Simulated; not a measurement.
# S: a listed cell, distorted in several ways

A set of self-consistent runs on S under random distortions, further strains and shifts, swapped elements, to map its energy surface near the listed cell.

Program: an electronic-structure code. Level of theory: DFT PBE, scalar-relativistic, plane waves, PAW. These are calculated values, not measurements.

### Step 1. The system as given

Symmetry: Fm-3m, No. 225, cubic system. Conventional cell: a = 3.989 Å, b = 3.989 Å, c = 3.989 Å, α = 90.00°, β = 90.00°, γ = 90.00°. S (site symmetry m-3m) has 12 S at 2.82 Å as nearest neighbours.

Structure file:

```cif
data_structure
_symmetry_space_group_name_H-M 'Fm-3m'
_symmetry_Int_Tables_number 225
_cell_length_a 3.9887
_cell_length_b 3.9887
_cell_length_c 3.9887
_cell_angle_alpha 90.000
_cell_angle_beta 90.000
_cell_angle_gamma 90.000
_cell_volume 63.46
loop_
_atom_site_label
_atom_site_type_symbol
_atom_site_symmetry_multiplicity
_atom_site_Wyckoff_symbol
_atom_site_fract_x
_atom_site_fract_y
_atom_site_fract_z
_atom_site_occupancy
S1 S 4 a 0.00000 0.00000 0.00000 1
```

The structure comes from the Materials Project (structure only).

### Step 2. A distortion of lower symmetry

Against the listed cell: strain xx, yy, zz, yz, xz, xy = +0.3, -1.2, +0.3, +0.2, +0.2, -0.2 %.

Input file input.yaml:

```yaml
crystal:
  lattice:
    - [-0.0011966102, 1.9750849197, 2.0050001748]
    - [2.0038035646, 0.0, 2.0038035646]
    - [1.9953475192, 1.965432264, 0.0084560455]
  atoms:
    - { symbol: S, position: [0.0, 0.0, 0.0] }
basis:
  ecutwfc: 420
kpoints:
  mp_grid: { grid: [16, 16, 16] }
hamiltonian:
  xc: pbe
scf:
  occupations: { method: gaussian, width: 0.1 }
output:
  forces: true
  stress: true
  eigenvalues: true
```

Launch:

```bash
> dft run input.yaml --threads 1 --pin off --max-ram 1331MiB --backend cpu --events-out ev --progress --plain --runs-dir out
```

What it wrote, cut to the lines that bear on the results:

```text
Warning: RAYON_NUM_THREADS=1 ignored (pool sized by the plan → 1); use --threads N
[...]
Pseudopotentials: kind: paw
Pseudopotential: S, paw, valence charge 6, recommended cutoff 420 eV (normal), S.paw
Functional definition: PBE
[...]
Crystal: 1 atoms, lattice volume = 15.765 Å³
Basis set: ecut = 420 eV, 323 PW (Γ), exchange–correlation on 40×40×40 points (8 copies of the dense FFT grid, shifted against one another)
Bands: 7, of which v1, the nominal top of the filled ones, is band 3 counted from 1 (2 counted from 0)
Symmetry: 4 space group operations
Space group: C2/m (ITA 12), of the structure as read, at distance tolerance 2.5e-5 Å
k-points: 1098 of 4096
[...]
SCF iter   1: F=—  HF=-900.788369 eV  |F-HF|=—  |Δ(HF+E_count)|=         —  Δρ=2.05e-3  dr2=4.74e-4  ethr=1.77e-3  ⟨swp⟩=7.4  Hψ=70424  notcnv=0
[...]
SCF iter   6: F=-900.788802 eV  HF=-900.788802 eV  |F-HF|=7.50e-11  |Δ(HF+E_count)|=   1.28e-8  Δρ=8.99e-7  dr2=1.30e-10  ethr=5.22e-10  ⟨swp⟩=2.6  Hψ=28310  notcnv=0
[...]
SCF converged after 6 iterations
Free energy (F): -900.788802 eV
[...]
E sigma→0 (E₀):  -900.787401 eV
Entropy (-TS):   -0.002801 eV (-2.801 meV/atom)
Fermi energy:    9.092592 eV
[...]
--- Forces (eV/Å), atoms counted from 1 ---
  atom   1  S      0.00000000     0.00000000     0.00000000
[...]
--- Stress (GPa, compression-positive) ---
        0.683344      -0.129293       0.040809
       -0.129293       0.129490       0.129293
        0.040809       0.129293       0.683344
  P = ⅓ Tr σ = 0.4987 GPa (4.987 kbar)
--- Band table (eV; the first three rows and the last of 1098) ---
  k-point 0: bands = ["-7.6789", "12.2580", "12.2674", "12.3653", "20.7888", "20.8395", "21.0741"]
[...]
```

Run time: 20 s. Hardware: 1 thread of an x86-64 CPU, shared host; peak memory 0.45 GiB.

### Step 3. A further run, with the input changed

input.yaml, as its differences from that of step 2:

```diff
@@ -10,3 +10,3 @@
 kpoints:
-  mp_grid: { grid: [16, 16, 16] }
+  mp_grid: { grid: [1, 1, 1] }
 hamiltonian:
@@ -15,5 +15,6 @@
   occupations: { method: gaussian, width: 0.1 }
+  max_iter: 60
 output:
   forces: true
+  eigenvalues: true
   stress: true
-  eigenvalues: true
```

Launch:

```bash
> dft run input.yaml --threads 1 --pin off --max-ram 1331MiB --backend cpu --events-out ev --progress --plain --runs-dir out
```

What it wrote, cut to the lines that bear on the results:

```text
Warning: RAYON_NUM_THREADS=1 ignored (pool sized by the plan → 1); use --threads N
[...]
[... 3 set-up lines as earlier in the session ...]
[...]
Crystal: 1 atoms, lattice volume = 15.765 Å³
Basis set: ecut = 420 eV, 323 PW (Γ), exchange–correlation on 40×40×40 points (8 copies of the dense FFT grid, shifted against one another)
Bands: 7, of which v1, the nominal top of the filled ones, is band 3 counted from 1 (2 counted from 0)
[... 2 set-up lines as earlier in the session ...]
k-points: 1
[...]
SCF iter   1: F=—  HF=-883.245401 eV  |F-HF|=—  |Δ(HF+E_count)|=         —  Δρ=1.48e-1  dr2=2.64e0  ethr=1.77e-3  ⟨swp⟩=5.0  Hψ=52  notcnv=0
[...]
SCF iter  13: F=-882.577873 eV  HF=-882.577873 eV  |F-HF|=1.44e-8  |Δ(HF+E_count)|=   3.20e-9  Δρ=1.89e-5  dr2=3.16e-8  ethr=1.67e-9  ⟨swp⟩=3.0  Hψ=18  notcnv=0
[...]
SCF converged after 13 iterations
Free energy (F): -882.577873 eV
[...]
E sigma→0 (E₀):  -882.501160 eV
Entropy (-TS):   -0.153427 eV (-153.427 meV/atom)
Fermi energy:    13.994840 eV
[...]
--- Forces (eV/Å), atoms counted from 1 ---
  atom   1  S      0.00000000     0.00000000     0.00000000
[...]
--- Stress (GPa, compression-positive) ---
      253.485353     -11.996821       7.579426
      -11.996825     252.202479      11.996825
        7.579426      11.996821     253.485353
  P = ⅓ Tr σ = 253.0577 GPa (2530.577 kbar)
--- Band table (eV) ---
  k-point 0: bands = ["-6.3938", "13.9582", "13.9600", "13.9745", "21.9611", "22.0073", "22.2093"]
```

It took 0.69 s on 1 thread of an x86-64 CPU, shared host; peak memory 0.25 GiB.

### Step 4. Checking the result

This run ends as converged. It gives a pressure of 253 GPa, far from the sound run.

The suspect setting: kpoints.mp_grid.grid is [1, 1, 1]. Band dispersion is ignored when only one k-point is used.

To undo it: set kpoints.mp_grid.grid to [16, 16, 16].

```tsv
run	ending	energy change	pressure (GPa)	gap (eV)	force (eV/Å)	cycles	time
step 2	converged	0	0.5	0.00	0.00	6	20 s
altered	converged	+18.21 eV/atom	253.1	0.00	0.00	13	0.69 s
```

Changing the k-point mesh moves the energy by +18.21 eV/atom, and the pressure goes from 0.5 to 253.1 GPa. The energy is not variational in the mesh, so the sign tells nothing. Cost: 13 SCF cycles against 6, 0.69 s against 20 s.

### Step 5. A random distortion, cell strained

What differs from the listed cell: strain xx, yy, zz, yz, xz, xy = +5.6, +4.0, +4.6, -1.0, -0.7, +0.2 %.

input.yaml, as its differences from that of step 2:

```diff
@@ -2,5 +2,5 @@
   lattice:
-    - [-0.0011966102, 1.9750849197, 2.0050001748]
-    - [2.0038035646, 0.0, 2.0038035646]
-    - [1.9953475192, 1.965432264, 0.0084560455]
+    - [-0.0104105088, 2.0537819843, 2.0664461089]
+    - [2.0917344713, -0.0168123734, 2.0728479735]
+    - [2.1084072402, 2.0768566177, -0.0334851423]
   atoms:
```

Launch:

```bash
> dft run input.yaml --threads 1 --pin off --max-ram 1331MiB --backend cpu --events-out ev --progress --plain --runs-dir out
```

What it wrote, cut to the lines that bear on the results:

```text
Warning: RAYON_NUM_THREADS=1 ignored (pool sized by the plan → 1); use --threads N
[...]
[... 3 set-up lines as earlier in the session ...]
[...]
Crystal: 1 atoms, lattice volume = 18.215 Å³
Basis set: ecut = 420 eV, 337 PW (Γ), exchange–correlation on 40×40×40 points (8 copies of the dense FFT grid, shifted against one another)
Bands: 7, of which v1, the nominal top of the filled ones, is band 3 counted from 1 (2 counted from 0)
Symmetry: 2 space group operations
Space group: P-1 (ITA 2), of the structure as read, at distance tolerance 2.6e-5 Å
k-points: 2052 of 4096
[...]
SCF iter   1: F=—  HF=-900.721062 eV  |F-HF|=—  |Δ(HF+E_count)|=         —  Δρ=1.16e-3  dr2=5.88e-5  ethr=1.77e-3  ⟨swp⟩=7.7  Hψ=131350  notcnv=0
[...]
SCF iter   6: F=-900.721508 eV  HF=-900.721508 eV  |F-HF|=1.27e-9  |Δ(HF+E_count)|=   2.25e-8  Δρ=3.17e-6  dr2=2.03e-9  ethr=9.03e-10  ⟨swp⟩=2.5  Hψ=51577  notcnv=0
[...]
SCF converged after 6 iterations
Free energy (F): -900.721508 eV
[...]
E sigma→0 (E₀):  -900.719432 eV
Entropy (-TS):   -0.004152 eV (-4.152 meV/atom)
Fermi energy:    6.885079 eV
[...]
--- Forces (eV/Å), atoms counted from 1 ---
  atom   1  S      0.00000000     0.00000000     0.00000000
[...]
--- Stress (GPa, compression-positive) ---
       -7.610955       0.061467      -0.426260
        0.061467      -8.619932      -1.061329
       -0.426260      -1.061329      -8.425199
  P = ⅓ Tr σ = -8.2187 GPa (-82.187 kbar)
--- Band table (eV; the first three rows and the last of 2052) ---
  k-point 0: bands = ["-8.5266", "9.2473", "9.4119", "9.5358", "18.3589", "18.6620", "18.9455"]
[...]
```

It took 41 s on 1 thread of an x86-64 CPU, shared host; peak memory 0.62 GiB.

### Step 6. A distortion that keeps the symmetry

The change: strain xx, yy, zz, yz, xz, xy = +0.3, +0.3, +0.3, +0.0, +0.0, +0.0 %.

Input file input.yaml:

```yaml
crystal:
  lattice:
    - [0.0, 2.00013396, 2.00013396]
    - [2.00013396, 0.0, 2.00013396]
    - [2.00013396, 2.00013396, 0.0]
  atoms:
    - { symbol: S, position: [0.0, 0.0, 0.0] }
basis:
  ecutwfc: 420
kpoints:
  mp_grid: { grid: [18, 18, 18] }
hamiltonian:
  xc: pbe
scf:
  occupations: { method: gaussian, width: 0.1 }
output:
  forces: true
  stress: true
  eigenvalues: true
  populations: true
```

Launch:

```bash
> dft run input.yaml --threads 1 --pin off --max-ram 1331MiB --backend cpu --events-out ev --progress --plain --runs-dir out
```

What it wrote, cut to the lines that bear on the results:

```text
Warning: RAYON_NUM_THREADS=1 ignored (pool sized by the plan → 1); use --threads N
[...]
[... 3 set-up lines as earlier in the session ...]
[...]
Crystal: 1 atoms, lattice volume = 16.003 Å³
Basis set: ecut = 420 eV, 331 PW (Γ), exchange–correlation on 40×40×40 points (8 copies of the dense FFT grid, shifted against one another)
Bands: 7, of which v1, the nominal top of the filled ones, is band 3 counted from 1 (2 counted from 0)
Symmetry: 48 space group operations
Space group: Fm-3m (ITA 225), of the structure as read, at distance tolerance 2.5e-5 Å
k-points: 195 of 5832
[...]
SCF iter   1: F=—  HF=-900.780611 eV  |F-HF|=—  |Δ(HF+E_count)|=         —  Δρ=1.81e-3  dr2=3.39e-4  ethr=1.77e-3  ⟨swp⟩=7.3  Hψ=12447  notcnv=0
[...]
SCF iter   6: F=-900.781045 eV  HF=-900.781045 eV  |F-HF|=7.10e-9  |Δ(HF+E_count)|=   1.48e-8  Δρ=8.61e-6  dr2=1.21e-8  ethr=1.11e-9  ⟨swp⟩=2.7  Hψ=4952  notcnv=0
[...]
SCF converged after 6 iterations
Free energy (F): -900.781045 eV
[...]
E sigma→0 (E₀):  -900.778629 eV
Entropy (-TS):   -0.004832 eV (-4.832 meV/atom)
Fermi energy:    8.862746 eV
[...]
--- Forces (eV/Å), atoms counted from 1 ---
  atom   1  S     -0.00000000    -0.00000000    -0.00000000
[...]
--- Stress (GPa, compression-positive) ---
       -0.655967      -0.000000       0.000000
        0.000000      -0.655967       0.000000
        0.000000      -0.000000      -0.655967
  P = ⅓ Tr σ = -0.6560 GPa (-6.560 kbar)
--- Band table (eV; the first three rows and the last of 195) ---
  k-point 0: bands = ["-7.7684", "11.9766", "11.9766", "11.9766", "20.6567", "20.6567", "20.6567"]
[...]
--- Löwdin populations: 1 site ---
  site symbol       q [e]
     0      S      5.9290
  spilling = 0.011838 (of n_electrons = 6.000000)
```

Run time: 5.1 s. Hardware: 1 thread of an x86-64 CPU, shared host; peak memory 0.31 GiB.

Per atom:

```tsv
atom	Löwdin electrons
S1	5.93
```

### Step 7. Changed: accuracy high

input.yaml, as its differences from that of step 6:

```diff
@@ -17,4 +17,4 @@
   forces: true
+  eigenvalues: true
   stress: true
-  eigenvalues: true
-  populations: true
+accuracy: high
```

Launch:

```bash
> dft run input.yaml --threads 1 --pin off --max-ram 1331MiB --backend cpu --events-out ev --progress --plain --runs-dir out
```

What it wrote, cut to the lines that bear on the results:

```text
Warning: RAYON_NUM_THREADS=1 ignored (pool sized by the plan → 1); use --threads N
[...]
[... 3 set-up lines as earlier in the session ...]
[...]
Crystal: 1 atoms, lattice volume = 16.003 Å³
Basis set: ecut = 420 eV, 331 PW (Γ), exchange–correlation on 48×48×48 points (8 copies of the dense FFT grid, shifted against one another)
Bands: 7, of which v1, the nominal top of the filled ones, is band 3 counted from 1 (2 counted from 0)
[... 2 set-up lines as earlier in the session ...]
k-points: 195 of 5832
[...]
SCF iter   1: F=—  HF=-900.780611 eV  |F-HF|=—  |Δ(HF+E_count)|=         —  Δρ=1.81e-3  dr2=3.39e-4  ethr=1.77e-3  ⟨swp⟩=7.3  Hψ=12448  notcnv=0
[...]
SCF iter   8: F=-900.781045 eV  HF=-900.781045 eV  |F-HF|=1.14e-13  |Δ(HF+E_count)|=  1.49e-11  Δρ=1.36e-8  dr2=2.94e-14  ethr=1.00e-12  ⟨swp⟩=5.0  Hψ=4216  notcnv=0
[...]
SCF converged after 8 iterations
Free energy (F): -900.781045 eV
[...]
E sigma→0 (E₀):  -900.778629 eV
Entropy (-TS):   -0.004832 eV (-4.832 meV/atom)
Fermi energy:    8.862653 eV
[...]
--- Forces (eV/Å), atoms counted from 1 ---
  atom   1  S     -0.00000000    -0.00000000     0.00000000
[...]
--- Stress (GPa, compression-positive) ---
       -0.656184       0.000000       0.000000
       -0.000000      -0.656184      -0.000000
        0.000000       0.000000      -0.656184
  P = ⅓ Tr σ = -0.6562 GPa (-6.562 kbar)
--- Band table (eV; the first three rows and the last of 195) ---
  k-point 0: bands = ["-7.7685", "11.9765", "11.9765", "11.9765", "20.6566", "20.6566", "20.6566"]
[...]
```

Run time: 4.4 s. Hardware: 1 thread of an x86-64 CPU, shared host; peak memory 0.3 GiB.

```tsv
run	ending	energy change	pressure (GPa)	gap (eV)	force (eV/Å)	cycles	time
step 6	converged	0	-0.7	0.00	0.00	6	5.1 s
variant	converged	0.0 meV/atom	-0.7	0.00	0.00	8	4.4 s
```

The changed input (accuracy level) leaves the energy the same to the digits printed.

(Part 1 of 2 ends here.)
